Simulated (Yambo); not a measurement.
# AlP (F-43m) in Yambo: convergence with bands in self energy

Aim: find how far bands in self energy must go before the results for AlP settle, at PBEsol. This setting moves, with any that are tied to it; all else stays.

Program: Yambo 5.3.0. These are calculated values, not measurements. Logs are shortened: lines on timing, memory, paths and dates and some standing lists are left out, and cuts for length are marked.

### Step 1. The crystal as given

It takes space group F-43m (No. 216, cubic). The conventional cell has a = 5.451 Å, b = 5.451 Å, c = 5.451 Å, α = 90.00°, β = 90.00°, γ = 90.00°. Around P (site symmetry -43m) lie 4 Al at 2.36 Å. Al (site symmetry -43m) is surrounded by 4 P at 2.36 Å.

### Step 2. With bands in self energy 24

Input file g0w03.in:

```
gw0
dyson
el_el_corr
rim_cut
HF_and_locXC
ppa
em1d
RandQpts= 1000000
RandGvec= 50 RL
EXXRLvcs= 44 Ry
VXCRLvcs= 44 Ry
Chimod= "HARTREE"
% BndsRnXp
 1 | 154 |
%
NGsBlkXp= 8 Ry
% LongDrXp
 1 | 1 | 1 |
%
PPAPntXp= 27.21138 eV
% GbndRnge
 1 | 24 |
%
GTermKind= "none"
DysSolver= "n"
ExtendOut
% QPkrange
 1 | 1 | 4 | 5 |
 13 | 13 | 4 | 5 |
%
```

Input file scf.in:

```
&CONTROL
  calculation = 'scf'
  prefix = 'pwscf'
  outdir = './tmp'
  pseudo_dir = './pseudo'
/
&SYSTEM
  ibrav = 0
  nat = 2
  ntyp = 2
  ecutwfc = 44
  nbnd = 9
  occupations = 'smearing'
  smearing = 'fd'
  degauss = 0.00367493
  force_symmorphic = .true.
/
&ELECTRONS
  conv_thr = 4d-10
  electron_maxstep = 120
  mixing_beta = 0.5
/
ATOMIC_SPECIES
P     30.9738 P.upf
Al    26.9815 Al.upf
CELL_PARAMETERS bohr
   0.0000000000    5.1504485527    5.1504485527
   5.1504485527    0.0000000000    5.1504485527
   5.1504485527    5.1504485527    0.0000000000
ATOMIC_POSITIONS bohr
P      7.7256728290    7.7256728290    7.7256728290
Al     0.0000000000    0.0000000000    0.0000000000
K_POINTS automatic
8 8 8 0 0 0
```

Input file nscf.in:

```
&CONTROL
  calculation = 'nscf'
  prefix = 'pwscf'
  outdir = './tmp'
  pseudo_dir = './pseudo'
/
&SYSTEM
  ibrav = 0
  nat = 2
  ntyp = 2
  ecutwfc = 44
  nbnd = 154
  occupations = 'fixed'
  force_symmorphic = .true.
/
&ELECTRONS
  conv_thr = 1d-08
  diago_full_acc = .true.
  diago_thr_init = 1d-06
/
ATOMIC_SPECIES
P     30.9738 P.upf
Al    26.9815 Al.upf
CELL_PARAMETERS bohr
   0.0000000000    5.1504485527    5.1504485527
   5.1504485527    0.0000000000    5.1504485527
   5.1504485527    5.1504485527    0.0000000000
ATOMIC_POSITIONS bohr
P      7.7256728290    7.7256728290    7.7256728290
Al     0.0000000000    0.0000000000    0.0000000000
K_POINTS automatic
6 6 6 0 0 0
```

Potentials or basis: PseudoDojo 0.4.1 SR PBEsol standard.

On the command line:

```console
OMP_NUM_THREADS=1 pw.x -in scf.in > scf.out
OMP_NUM_THREADS=1 pw.x -in nscf.in > nscf.out
cd tmp/pwscf.save; p2y; mv SAVE ../..; cd ../..
OMP_NUM_THREADS=1 yambo
mkdir -p g0w03; ln -s $PWD/g0w00/ndb.pp* g0w03/
mkdir -p g0w03; ln -s $PWD/g0w00/ndb.RIM g0w03/
OMP_NUM_THREADS=1 yambo -F g0w03.in -J g0w03 -C g0w03_out
```

The run converged. Its results:

```
Band gap on the k mesh, mean-field level          : 1.43 eV, indirect (least direct gap 3.21 eV)
Quasiparticle gap                                 : 2.22 eV
Least direct quasiparticle gap                    : 4.15 eV
Quasiparticle gap at Γ                            : 4.15 eV
Band gap of the same states before the correction : 1.43 eV
```

### Step 3. With bands in self energy 44

Input file g0w04.in:

```
gw0
dyson
el_el_corr
rim_cut
HF_and_locXC
ppa
em1d
RandQpts= 1000000
RandGvec= 50 RL
EXXRLvcs= 44 Ry
VXCRLvcs= 44 Ry
Chimod= "HARTREE"
% BndsRnXp
 1 | 154 |
%
NGsBlkXp= 8 Ry
% LongDrXp
 1 | 1 | 1 |
%
PPAPntXp= 27.21138 eV
% GbndRnge
 1 | 44 |
%
GTermKind= "none"
DysSolver= "n"
ExtendOut
% QPkrange
 1 | 1 | 4 | 5 |
 13 | 13 | 4 | 5 |
%
```

scf.in is that of step 2.

nscf.in is that of step 2.

Potentials or basis: PseudoDojo 0.4.1 SR PBEsol standard.

On the command line:

```console
OMP_NUM_THREADS=1 pw.x -in scf.in > scf.out
OMP_NUM_THREADS=1 pw.x -in nscf.in > nscf.out
cd tmp/pwscf.save; p2y; mv SAVE ../..; cd ../..
OMP_NUM_THREADS=1 yambo
mkdir -p g0w04; ln -s $PWD/g0w00/ndb.pp* g0w04/
mkdir -p g0w04; ln -s $PWD/g0w00/ndb.RIM g0w04/
OMP_NUM_THREADS=1 yambo -F g0w04.in -J g0w04 -C g0w04_out
```

Results (log left out):

```
Band gap on the k mesh, mean-field level          : 1.43 eV, indirect (least direct gap 3.21 eV)
Quasiparticle gap                                 : 2.29 eV
Least direct quasiparticle gap                    : 4.17 eV
Quasiparticle gap at Γ                            : 4.17 eV
Band gap of the same states before the correction : 1.43 eV
```

### Step 4. With bands in self energy 84

Input file g0w05.in:

```
gw0
dyson
el_el_corr
rim_cut
HF_and_locXC
ppa
em1d
RandQpts= 1000000
RandGvec= 50 RL
EXXRLvcs= 44 Ry
VXCRLvcs= 44 Ry
Chimod= "HARTREE"
% BndsRnXp
 1 | 154 |
%
NGsBlkXp= 8 Ry
% LongDrXp
 1 | 1 | 1 |
%
PPAPntXp= 27.21138 eV
% GbndRnge
 1 | 84 |
%
GTermKind= "none"
DysSolver= "n"
ExtendOut
% QPkrange
 1 | 1 | 4 | 5 |
 13 | 13 | 4 | 5 |
%
```

scf.in is that of step 3.

nscf.in is that of step 3.

On the command line:

```console
OMP_NUM_THREADS=1 pw.x -in scf.in > scf.out
OMP_NUM_THREADS=1 pw.x -in nscf.in > nscf.out
cd tmp/pwscf.save; p2y; mv SAVE ../..; cd ../..
OMP_NUM_THREADS=1 yambo
mkdir -p g0w05; ln -s $PWD/g0w00/ndb.pp* g0w05/
mkdir -p g0w05; ln -s $PWD/g0w00/ndb.RIM g0w05/
OMP_NUM_THREADS=1 yambo -F g0w05.in -J g0w05 -C g0w05_out
```

The run converged. Its results:

| Quantity | Value |
| --- | --- |
| Band gap on the k mesh, mean-field level | 1.43 eV, indirect (least direct gap 3.21 eV) |
| Quasiparticle gap | 2.36 eV |
| Least direct quasiparticle gap | 4.20 eV |
| Quasiparticle gap at Γ | 4.20 eV |
| Band gap of the same states before the correction | 1.43 eV |

### Step 5. With bands in self energy 154

Input file g0w01.in:

```
gw0
dyson
el_el_corr
rim_cut
HF_and_locXC
ppa
em1d
RandQpts= 1000000
RandGvec= 50 RL
EXXRLvcs= 44 Ry
VXCRLvcs= 44 Ry
Chimod= "HARTREE"
% BndsRnXp
 1 | 154 |
%
NGsBlkXp= 8 Ry
% LongDrXp
 1 | 1 | 1 |
%
PPAPntXp= 27.21138 eV
% GbndRnge
 1 | 154 |
%
GTermKind= "none"
DysSolver= "n"
ExtendOut
% QPkrange
 1 | 1 | 4 | 5 |
 13 | 13 | 4 | 5 |
%
```

scf.in is that of step 4.

nscf.in is that of step 4.

Potentials or basis: PseudoDojo 0.4.1 SR PBEsol standard.

On the command line:

```console
OMP_NUM_THREADS=1 pw.x -in scf.in > scf.out
OMP_NUM_THREADS=1 pw.x -in nscf.in > nscf.out
cd tmp/pwscf.save; p2y; mv SAVE ../..; cd ../..
OMP_NUM_THREADS=1 yambo
mkdir -p g0w01; ln -s $PWD/g0w00/ndb.pp* g0w01/
mkdir -p g0w01; ln -s $PWD/g0w00/ndb.RIM g0w01/
OMP_NUM_THREADS=1 yambo -F g0w01.in -J g0w01 -C g0w01_out
```

Yambo's report:

```text
[... sections 02.01 to 02.04 as in the set-up run ...]

  [02.05] Energies & Occupations
  ==============================

  [X] === General ===
  [X] Electronic Temperature                        :  0.000000  0.000000 [eV K]
  [X] Bosonic    Temperature                        :  0.000000  0.000000 [eV K]
  [X] Finite Temperature mode                       : no
  [X] El. density                                   :  0.19757E+24 [cm-3]
  [X] Fermi Level                                   :  5.024797 [eV]

  [X] === Gaps and Widths ===
  [X] Conduction Band Min                           :  1.425586 [eV]
  [X] Valence Band Max                              :  0.000000 [eV]
  [X] Filled Bands                                  :   4
  [X] Empty Bands                                   :    5  154
  [X] Direct Gap                                    :  3.214669 [eV]
  [X] Direct Gap localized at k                     :  1
  [X] Indirect Gap                                  :  1.425586 [eV]
  [X] Indirect Gap between kpts                     :   1  13
  [X] Last valence band width                       :  2.729203 [eV]
  [X] 1st conduction band width                     :  2.868201 [eV]

 [03] Transferred momenta grid and indexing
 ==========================================

 IBZ Q-points                                      :  16
 BZ  Q-points                                      :  216

 K/Q-points units:
 rlu = crystal or reduced units; cc = cartesian coordinates; iku = interal k-units

 Q [ 1]         [rlu]:  0.000000  0.000000  0.000000
 Q [ 2]         [rlu]:  0.73490E-19  0.73490E-19  0.16667
 Q [ 3]         [rlu]:  0.14698E-18  0.14698E-18  0.33333
 Q [ 4]         [rlu]: -0.12730E-16 -0.12730E-16 -0.50000
 Q [ 5]         [rlu]: -0.26707E-17  0.16667      0.16667
 Q [ 6]         [rlu]: -0.49303E-17  0.16667      0.33333
 Q [ 7]         [rlu]: -0.32612E-16  0.16667      0.50000
 Q [ 8]         [rlu]: -0.12730E-16  0.16667     -0.33333
 Q [ 9]         [rlu]: -0.14698E-18  0.16667     -0.16667
 Q [10]         [rlu]: -0.53413E-17  0.33333      0.33333
 Q [11]         [rlu]: -0.11302E-16  0.33333      0.50000
 Q [12]         [rlu]: -0.10302E-16  0.33333     -0.33333
 Q [13]         [rlu]:  0.80120E-17 -0.50000     -0.50000
 Q [14]         [rlu]:  0.166667  0.333333  0.500000
 Q [15]         [rlu]:  0.166667  0.333333 -0.333333
 Q [16]         [rlu]:  0.166667 -0.500000 -0.333333

 [04] Coloumb potential Random Integration (RIM)
 ===============================================

 Summary of Coulomb integrals for non-metallic bands |Q|[au] RIM/Bare

 Q [1] 0.100000E-4 0.995988 * Q [2] 0.176082 1.066458
 Q [5] 0.203322 1.065367 * Q [9] 0.287540 1.027165
 Q [6] 0.337171 1.020740 * Q [3] 0.352163 1.018308
 Q [10] 0.406643 1.014905 * Q [8] 0.443129 1.011976
 Q [14] 0.454641 1.011864 * Q [7] 0.498034 1.010077
 Q [11] 0.528245 1.009263 * Q [4] 0.528245 1.008798
 Q [12] 0.575080 1.007725 * Q [15] 0.601433 1.007200
 Q [13] 0.609965 1.007180 * Q [16] 0.642959 1.006590

 [05] Dipoles
 ============

  [05.01] Setup: observables and procedures
  =========================================

[... 52 lines left out ...]
 [xc] E_xc :  -2.479575 [Ha]
      E_xc :  -4.959149 [Ry]

  Local XC kind (lXC) : Perdew, Burke & Ernzerhof SOL(X)+Perdew, Burke & Ernzerhof SOL(C)
  Non-Local XC kind (nlXC) : Hartree-Fock

  Corrections @ K [1] :  [eV]
 <4|nlXC|4> = -13.96536  0.10625E-16 <4|lXC|4> = -11.79212  0.000000
 <5|nlXC|5> = -5.746129  0.11611E-17 <5|lXC|5> = -10.11681  0.47204E-16

  Corrections @ K [13] :  [eV]
 <4|nlXC|4> = -13.95224  0.21256E-16 <4|lXC|4> = -10.90697  0.000000
 <5|nlXC|5> = -4.728531 -0.35907E-17 <5|lXC|5> = -8.453800  0.56793E-16

 [08] Dyson equation: Newton solver
 ==================================

  [08.01] G0W0 (W PPA)
  ====================

  [  GW  ] Bands range     :    1  154
  [GW/PPA] G damping       :  0.100000 [eV]

  QP @ state[ 1 ] K range:  1  1
  QP @ state[ 1 ] b range:   4   5
  QP @ state[ 2 ] K range:  13  13
  QP @ state[ 2 ] b range:   4   5
[... 51 lines left out ...]
   :: Time ordering fails/rest    :  0.499829
   :: Mean rel dev of PP cond     :  0.218974
   Current Q-pt index             :  14
   :: PP condition fails/total    :  0.225691
   :: Time ordering fails/rest    :  0.500722
   :: Mean rel dev of PP cond     :  0.225691
   Current Q-pt index             :  15
   :: PP condition fails/total    :  0.226224
   :: Time ordering fails/rest    :  0.499621
   :: Mean rel dev of PP cond     :  0.226227
   Current Q-pt index             :  16
   :: PP condition fails/total    :  0.222068
   :: Time ordering fails/rest    :  0.500651
   :: Mean rel dev of PP cond     :  0.222071

  [08.02] QP properties and I/O
  =============================

  Legend (energies in eV)
  - B  : Band       - Eo  : bare energy
  - E  : QP energy  - Z   : Renormalization factor
  - So : Sc(Eo)     - S   : Sc(E)
  - dSp: Sc derivative precision

  - lXC: Local XC (Perdew, Burke & Ernzerhof SOL(X)+Perdew, Burke & Ernzerhof SOL(C))
  -nlXC: non-Local XC (Hartree-Fock)

  QP [eV] @ K [1] (iku):  0.000000  0.000000  0.000000
   B=4 Eo=  0.00 E= -0.89 E-Eo= -0.89 Re(Z)=0.77 Im(Z)=-0.163314E-2 nlXC= -13.9654 lXC= -11.7921 So=  1.02324
   B=5 Eo=  3.21 E=  3.32 E-Eo=  0.11 Re(Z)=0.78 Im(Z)=-0.157573E-2 nlXC= -5.74613 lXC= -10.1168 So= -4.23230

  QP [eV] @ K [13] (iku): -0.500000  0.000000  0.000000
   B=4 Eo= -2.14 E= -3.10 E-Eo= -0.96 Re(Z)=0.76 Im(Z)=-0.109939E-2 nlXC= -13.9522 lXC= -10.9070 So=  1.78417
   B=5 Eo=  1.43 E=  1.50 E-Eo=  0.07 Re(Z)=0.80 Im(Z)=-0.154088E-2 nlXC= -4.72853 lXC= -8.45380 So= -3.63604

  [WR./g0w01//ndb.QP]-------------------------------------------------------------
   Lattice constants                                :  5.150449  5.150449  5.150449
   Coulomb cutoff potential                         : none
   Electronic Temperature                           :  0.000000 [K]
   Bosonic    Temperature                           :  0.000000 [K]
   Green`s function   energies                      : Perdew, Burke & Ernzerhof SOL(X)+Perdew, Burke & Ernzerhof SOL(C)
   wavefunctions                                    : Perdew, Burke & Ernzerhof SOL(X)+Perdew, Burke & Ernzerhof SOL(C)
   PPA    diel. fun.  energies                      : Perdew, Burke & Ernzerhof SOL(X)+Perdew, Burke & Ernzerhof SOL(C)
   wavefunctions                                    : Perdew, Burke & Ernzerhof SOL(X)+Perdew, Burke & Ernzerhof SOL(C)
   QP tot states                                    :   4
   GW solver                                        : Newton
   GW approximation                                 : PPA
   PPA imaginary Energy                             :  27.21138 ev
   RIM G`s                                          :   51
   RIM random pts                                   :  1000000
   dS/dw steps                                      :  2
   dS/dw step                                       :  0.100000 ev
   X G`s                                            :  137 used
   X G`s                                            :  137 disk
   X bands                                          :    1  154
   X poles                                          :  100.0000 o/o
   X e/h E range                                    : -1.000000 -1.000000 ev
   X Hxc Kernel                                     : HARTREE
   X BZ energy Double Grid                          : no
   X Optical Averaged directions                    : none
   Sc/G bands                                       :    1  154
   Sc/G damping                                     :  0.100000 ev
   Sc bands terminator                              : no
   Sx RL components                                 :  1411

   QP @ state[ 1 ] K range                          :  1  1
   QP @ state[ 1 ] b range                          :   4   5
   QP @ state[ 2 ] K range                          :  13  13
   QP @ state[ 2 ] b range                          :   4   5
   GF energies kind                                 : Perdew, Burke & Ernzerhof SOL(X)+Perdew, Burke & Ernzerhof SOL(C)
   GF WF`s kind                                     : Perdew, Burke & Ernzerhof SOL(X)+Perdew, Burke & Ernzerhof SOL(C)
   Xs energies kind                                 : Perdew, Burke & Ernzerhof SOL(X)+Perdew, Burke & Ernzerhof SOL(C)
   Xs WF`s kind                                     : Perdew, Burke & Ernzerhof SOL(X)+Perdew, Burke & Ernzerhof SOL(C)
```

Results:

* Band gap on the k mesh, mean-field level: 1.43 eV, indirect (least direct gap 3.21 eV)
* Quasiparticle gap: 2.38 eV
* Least direct quasiparticle gap: 4.21 eV
* Quasiparticle gap at Γ: 4.21 eV
* Band gap of the same states before the correction: 1.43 eV

### Step 6. Summary

```tsv
bands in self energy	quasiparticle gap at the points computed (eV)
24	2.216
44	2.292
84	2.358
154	2.384
```

Against the tightest run, the quasiparticle gap at the points computed stays within 0.05 eV from 84 on. The tightest run that finished is the yardstick and may itself not be fully converged.

Caveats: this version prints the column dSc/dw multiplied by 27.2.

Timing: 4 timed runs behind this (inputs of 2 atoms) needed 18 to 98 s of wall time each, on one thread of Arm Neoverse V1. The hosts were shared with other jobs. The ground-state runs before Yambo's aren't counted.
